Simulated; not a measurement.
Input, command and steps of a relaxation.

```yaml
crystal:
  lattice:
    - [-4.9190861691, -2.8400357239, 5.2932331742]
    - [4.9190861691, -2.8400357239, 5.2932331742]
    - [1.0e-10, 5.6800714478, 5.2932331742]
  atoms:
    - { symbol: Ba, position: [0.6172329919, 0.6153222681, 0.2779480227], spin: 0.2 }
    - { symbol: Zn, position: [0.6118171353, 0.2728660876, 0.6140308484] }
    - { symbol: Zn, position: [0.2739915243, 0.9469215677, 0.2778686574] }
    - { symbol: Zn, position: [0.948096626, 0.2728485991, 0.2778642208] }
    - { symbol: Zn, position: [0.2740228202, 0.6107282436, 0.614019973] }
    - { symbol: Zn, position: [0.6118010156, 0.9469446301, 0.9399831469] }
    - { symbol: Zn, position: [0.2777039029, 0.2766080785, 0.9437344985] }
    - { symbol: Zn, position: [0.9429323979, 0.94185168, 0.6089721087] }
    - { symbol: Zn, position: [0.9480840347, 0.6107301516, 0.9399475845] }
    - { symbol: Zn, position: [0.5528551065, 0.2076365384, 0.218919614] }
    - { symbol: Zn, position: [0.5586318031, 0.8997334424, 0.5668980298] }
    - { symbol: Zn, position: [0.2087387791, 0.5517825064, 0.2189338342] }
    - { symbol: Zn, position: [0.9008140466, 0.8997793814, 0.2246932002] }
    - { symbol: Zn, position: [0.2210496213, 0.2199612268, 0.5547085671] }
    - { symbol: Zn, position: [0.552827938, 0.5517559441, 0.8747924932] }
    - { symbol: Zn, position: [0.2210139675, 0.8875683786, 0.8871416604] }
    - { symbol: Zn, position: [0.9008154761, 0.5575591612, 0.5669196536] }
    - { symbol: Zn, position: [0.8886194977, 0.2199814394, 0.8870924235] }
    - { symbol: O, position: [0.7718915109, 0.7645353281, 0.4372844766], spin: 0.2 }
    - { symbol: O, position: [0.7408389896, 0.4015115368, 0.7312690847] }
    - { symbol: O, position: [0.402597682, 0.0641463338, 0.4069290807] }
    - { symbol: O, position: [0.06522131, 0.4015304446, 0.4069394634] }
    - { symbol: O, position: [0.4025645516, 0.7398003093, 0.7313095572] }
    - { symbol: O, position: [0.7408530348, 0.0641445639, 0.0686279119] }
    - { symbol: O, position: [0.4055761233, 0.4044988187, 0.0716537419] }
    - { symbol: O, position: [0.0717782155, 0.0706990092, 0.7378446316] }
    - { symbol: O, position: [0.065198465, 0.7397642886, 0.068682255] }
    - { symbol: O, position: [0.690050683, 0.2929717576, 0.3591849329], spin: 0.2 }
    - { symbol: O, position: [0.6859832024, 0.0213350554, 0.6884414416] }
    - { symbol: O, position: [0.2972839479, 0.6891522939, 0.3546391986], spin: 0.2 }
    - { symbol: O, position: [0.0224410449, 0.021296948, 0.3520009311] }
    - { symbol: O, position: [0.3492822133, 0.3481774517, 0.6809460926] }
    - { symbol: O, position: [0.6908762132, 0.6876610074, -0.0390585393], spin: 0.2 }
    - { symbol: O, position: [0.3492727791, 0.0138201552, 0.0153081976] }
    - { symbol: O, position: [0.0224767544, 0.6848902517, 0.6884011606] }
    - { symbol: O, position: [0.0149123537, 0.3481767579, 0.0152962864] }
  host:
    lattice:
      - [3.2793907794, 0.0, 0.0]
      - [-1.6396953897, 2.8400357239, 0.0]
      - [0.0, 0.0, 5.2932331742]
    atoms:
      - { symbol: Zn, position: [0.6666666667, 0.3333333333, 0.5006044116] }
      - { symbol: Zn, position: [0.3333333333, 0.6666666667, 0.0006044116] }
      - { symbol: O, position: [0.6666666667, 0.3333333333, 0.8797055884] }
      - { symbol: O, position: [0.3333333333, 0.6666666667, 0.3797055884] }
total_charge: -1
basis:
  ecutwfc: 420
  xc_grid: 2
kpoints:
  mp_grid: { grid: [2, 2, 2], shift: [0.5, 0.5, 0.5] }
hamiltonian:
  xc: pbe
scf:
  occupations: { method: gaussian, width: 0.01 }
output:
  forces: true
  stress: false
  eigenvalues: true
  populations: true
  charged_corrections:
    defect_position: [0.61131258, 0.61131258, 0.27797925]
    epsilon: [[10.5528, 0.0, 0.0], [0.0, 10.5528, 0.0], [0.0, 0.0, 11.5878]]
  write_density: true
  write_potential: true
  elf: true
  volumetric_format: npy
magnetization:
  spin_polarized: true
relax:
  adjacent_minimum: "off"
  f_tol: 0.025
  max_steps: 45
```

```bash
dft run input.yaml --threads 4 --pin off --max-ram 10240MiB --backend cpu --events-out ev --progress --plain --runs-dir out
```

Method: DFT PBE, scalar-relativistic, plane waves, PAW.

The cell holds a point defect: Ba on a Zn site (b), charge −1.

Of 4 frames 3 are shown, positions in Å and forces in eV/Å; the SCF threshold varies from step to step.

```xyz
36
Lattice="-4.9191 -2.8400 5.2932 4.9191 -2.8400 5.2932 0.0000 5.6801 5.2932" Properties=species:S:1:pos:R:3:forces:R:3 pbc="T T T" step=1 free_energy_over_end_meV_per_atom=0.85
Ba   -0.0094   -1.9217    7.9954   -0.0772    0.2855   -0.0129
Zn   -1.6673    0.9752    7.9330    0.1399    0.0904    0.0903
Zn    3.3102   -1.8891    7.9334   -0.0423   -0.0765    0.0151
Zn   -3.3216   -1.8892    7.9335    0.0710   -0.0463    0.0100
Zn    1.6563    0.9750    7.9333   -0.0939   -0.0764   -0.0204
Zn    1.6486    0.9123   13.2264    0.0161    0.0558   -0.0279
Zn   -0.0054    3.7862    7.9295   -0.0002   -0.0121    0.0370
Zn   -0.0053   -1.8938   13.2000   -0.0052    0.0055    0.0970
Zn   -1.6595    0.9119   13.2265   -0.1062    0.0188    0.0277
Zn   -1.6982   -0.9163    5.1843    0.0946   -0.0365   -0.1038
Zn    1.6779   -0.9218   10.7202   -0.0124    0.0056   -0.0529
Zn    1.6875   -0.9163    5.1845   -0.0903   -0.0363   -0.1887
Zn   -0.0051   -3.8375   10.7203   -0.0159   -0.0261   -0.0177
Zn   -0.0054    1.8983    5.2706    0.0120    0.0081    0.0634
Zn   -0.0053    1.8318   10.4773   -0.0139    0.0880   -0.2820
Zn    3.2788    1.8906   10.5638    0.0099   -0.0102    0.0489
Zn   -1.6885   -0.9217   10.7204   -0.2848    0.1783   -0.0374
Zn   -3.2891    1.8903   10.5637    0.0038   -0.0333    0.0505
O    -0.0362   -1.8797   10.4473    0.4287   -0.2082   -0.0656
O    -1.6692    0.9093    9.9175   -0.0367   -0.0401   -0.0143
O    -1.6649    0.9858    4.6246   -0.1016    0.0544   -0.0243
O     1.6543    0.9859    4.6247    0.0289    0.0394   -0.0242
O     1.6589    0.9095    9.9178    0.0138   -0.0893   -0.0186
O    -3.3288   -1.8964    4.6243   -0.0995    0.0737   -0.0274
O    -0.0053   -1.8936    4.6672   -0.0174    0.0009    0.0748
O    -0.0053    3.7864    4.6597   -0.0013    0.0038   -0.1159
O     3.3182   -1.8960    4.6244    0.0922    0.0367   -0.0352
O    -1.9533   -0.7516    7.1046    0.0001   -0.2474    0.1260
O    -3.2695    1.9016    7.3881   -0.1097    0.0122   -0.0446
O     1.9276   -0.7871    7.0986    0.0370    0.1315    0.2974
O    -0.0056    1.8752    2.0947   -0.0078    0.0829   -0.0404
O    -0.0054    1.8870    7.2962    0.0172   -0.0345   -0.0406
O    -0.0158   -4.1369    7.0902    0.1300   -0.2156    0.2964
O    -1.6501   -0.9442    2.0030   -0.0651    0.0173   -0.0360
O     3.2585    1.9012    7.3881    0.0345   -0.0476    0.0325
O     1.6394   -0.9443    2.0029    0.0515    0.0479   -0.0363
36
Lattice="-4.9191 -2.8400 5.2932 4.9191 -2.8400 5.2932 0.0000 5.6801 5.2932" Properties=species:S:1:pos:R:3:forces:R:3 pbc="T T T" step=2 free_energy_over_end_meV_per_atom=0.42
Ba   -0.0194   -1.8701    7.9876    0.0884   -0.2945    0.0281
Zn   -1.6652    0.9733    7.9335    0.0355    0.1434    0.0587
Zn    3.3104   -1.8921    7.9337   -0.0398   -0.0681    0.0052
Zn   -3.3233   -1.8937    7.9349    0.0150   -0.0467    0.0044
Zn    1.6514    0.9775    7.9350   -0.0199   -0.0154   -0.0169
Zn    1.6533    0.9099   13.2269   -0.0602    0.1131   -0.0291
Zn   -0.0061    3.7857    7.9341   -0.0028    0.0087    0.0185
Zn   -0.0065   -1.8945   13.2011   -0.0040    0.0105    0.0666
Zn   -1.6639    0.9092   13.2269   -0.0074    0.0715    0.0046
Zn   -1.6968   -0.9185    5.1838    0.0297   -0.0216   -0.1181
Zn    1.6815   -0.9218   10.7187   -0.0245   -0.0063   -0.0239
Zn    1.6867   -0.9166    5.1850   -0.0340   -0.0365   -0.1443
Zn   -0.0048   -3.8415   10.7201   -0.0115    0.0068   -0.0621
Zn   -0.0060    1.8984    5.2708    0.0065    0.0126    0.0336
Zn   -0.0063    1.8298   10.4777   -0.0036    0.0607   -0.1163
Zn    3.2791    1.8897   10.5633    0.0059    0.0037    0.0417
Zn   -1.6862   -0.9238   10.7168   -0.1931    0.1123    0.0225
Zn   -3.2906    1.8888   10.5635   -0.0038   -0.0075    0.0396
O    -0.0227   -1.8867   10.4396    0.2635   -0.1246   -0.0460
O    -1.6711    0.9071    9.9171   -0.0093   -0.0445   -0.0248
O    -1.6663    0.9851    4.6235   -0.0482    0.0229   -0.0011
O     1.6546    0.9863    4.6245    0.0272    0.0237   -0.0138
O     1.6589    0.9070    9.9178    0.0006   -0.0579   -0.0200
O    -3.3305   -1.8962    4.6233   -0.0346    0.0300    0.0121
O    -0.0052   -1.8958    4.6730   -0.0112    0.0173    0.0554
O    -0.0061    3.7856    4.6557    0.0007   -0.0024   -0.0782
O     3.3196   -1.8959    4.6233    0.0336    0.0174    0.0059
O    -1.9541   -0.7603    7.1083   -0.1526   -0.0705    0.0137
O    -3.2710    1.8991    7.3864   -0.0470   -0.0249   -0.0256
O     1.9338   -0.7789    7.1052    0.0796    0.1075    0.1596
O    -0.0060    1.8756    2.0941    0.0047    0.0509   -0.0237
O    -0.0070    1.8879    7.2946    0.0017   -0.0478   -0.0265
O    -0.0124   -4.1408    7.1008    0.0854    0.0449    0.2584
O    -1.6503   -0.9452    2.0009   -0.0200    0.0151   -0.0260
O     3.2571    1.8979    7.3871    0.0292   -0.0365   -0.0049
O     1.6384   -0.9454    2.0012    0.0201    0.0329   -0.0274
36
Lattice="-4.9191 -2.8400 5.2932 4.9191 -2.8400 5.2932 0.0000 5.6801 5.2932" Properties=species:S:1:pos:R:3:forces:R:3 pbc="T T T" step=4 free_energy_over_end_meV_per_atom=0.00
Ba   -0.0081   -1.8939    7.9802    0.0001   -0.0009    0.0027
Zn   -1.6654    0.9814    7.9346   -0.0005   -0.0036   -0.0021
Zn    3.3116   -1.8959    7.9342    0.0008    0.0035    0.0008
Zn   -3.3263   -1.8964    7.9347    0.0009    0.0054   -0.0024
Zn    1.6501    0.9811    7.9341    0.0028   -0.0031   -0.0003
Zn    1.6547    0.9132   13.2270   -0.0058   -0.0010    0.0027
Zn   -0.0067    3.7863    7.9418   -0.0014   -0.0007    0.0057
Zn   -0.0068   -1.8939   13.2060    0.0012   -0.0029   -0.0005
Zn   -1.6682    0.9113   13.2274    0.0035    0.0032    0.0023
Zn   -1.6988   -0.9163    5.1812   -0.0125    0.0049    0.0010
Zn    1.6797   -0.9203   10.7151   -0.0099   -0.0076   -0.0002
Zn    1.6861   -0.9163    5.1814    0.0071    0.0017    0.0023
Zn   -0.0067   -3.8417   10.7153    0.0004    0.0113   -0.0003
Zn   -0.0065    1.9009    5.2734   -0.0019   -0.0041   -0.0013
Zn   -0.0075    1.8312   10.4748    0.0010   -0.0073    0.0016
Zn    3.2792    1.8882   10.5659   -0.0040    0.0035    0.0012
Zn   -1.6924   -0.9203   10.7150    0.0069   -0.0067   -0.0009
Zn   -3.2936    1.8895   10.5667    0.0041    0.0015   -0.0018
O    -0.0064   -1.8945   10.4260   -0.0016    0.0023   -0.0040
O    -1.6722    0.9068    9.9171   -0.0005    0.0012    0.0022
O    -1.6680    0.9879    4.6237    0.0047   -0.0007    0.0013
O     1.6547    0.9876    4.6240   -0.0020    0.0004    0.0011
O     1.6570    0.9065    9.9168    0.0042    0.0036    0.0016
O    -3.3325   -1.8954    4.6234    0.0008   -0.0044    0.0018
O    -0.0068   -1.8942    4.6857    0.0012    0.0010   -0.0040
O    -0.0068    3.7861    4.6495   -0.0005    0.0012   -0.0021
O     3.3189   -1.8961    4.6238    0.0004   -0.0037    0.0007
O    -1.9599   -0.7668    7.1139   -0.0016    0.0022    0.0027
O    -3.2749    1.8998    7.3832   -0.0011    0.0006   -0.0024
O     1.9440   -0.7676    7.1147    0.0026    0.0035   -0.0018
O    -0.0071    1.8792    2.0900   -0.0006   -0.0018   -0.0017
O    -0.0075    1.8889    7.2929    0.0010   -0.0013   -0.0007
O    -0.0073   -4.1476    7.1148    0.0011   -0.0058   -0.0026
O    -1.6499   -0.9452    1.9993    0.0018    0.0002   -0.0023
O     3.2607    1.8982    7.3828   -0.0013    0.0029    0.0007
O     1.6367   -0.9457    1.9997   -0.0012    0.0013   -0.0010
```

Time: 59 s on 4 threads of AMD EPYC 9R45 96-Core Processor (Zen 5) (shared host), peak memory 2.2 GiB.

Spin-orbit coupling is left out, which matters for the bands of heavy elements.